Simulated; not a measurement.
# Strain response of CaF₂

Level of theory: DFT r2SCAN, scalar-relativistic, plane waves, PAW. (500 eV cutoff, 6×6×4 k-mesh, Gaussian smearing of 0.02 eV, no spin polarisation)

The relaxed crystal:

```xyz
6
Lattice="2.7196 2.7196 0.0000 -2.7196 2.7196 0.0000 0.0000 0.0000 5.4392" Properties=species:S:1:pos:R:3 pbc="T T T"
Ca    0.0000    0.0000    0.0000
Ca    0.0000    2.7196    2.7196
F     1.3598    1.3598    4.0794
F    -1.3598    1.3598    4.0794
F    -1.3598    1.3598    1.3598
F     1.3598    1.3598    1.3598
```

Deformation: shear that moves c along a by the strain times its height over the a-b plane, the cell held and the atoms relaxed, all within the symmetry that the strain leaves. Energies are extrapolated to zero smearing. Gaps are generalised Kohn–Sham gaps over the whole zone.

```tsv
strain (%)	ΔE (meV/atom)	a (Å)	b (Å)	c (Å)	gap (eV)
+0.0	0.0	3.846	3.846	5.439	8.03
+2.0	0.6	3.846	3.846	5.440	8.03
+4.0	2.4	3.846	3.846	5.444	8.03
+6.0	5.3	3.846	3.846	5.449	8.03
+8.0	9.4	3.846	3.846	5.457	8.03
+12.0	20.8	3.846	3.846	5.478	8.03
```

Task: What stiffness (1/V) d²E/dε² at zero strain does a cubic fit over all points give?

Result: A cubic fit gives (1/V) d²E/dε² = 36 GPa at zero strain (the shear constant for this plane and direction).

Timing: 12 of the runs behind this (inputs of 6 atoms) needed 5.9 s to 1.8 min of wall time each (median 1.7 min), on one thread of AMD EPYC (Zen 3) or Intel Xeon Platinum 8488C (Sapphire Rapids). The hosts were shared with other jobs. The program was a development build.
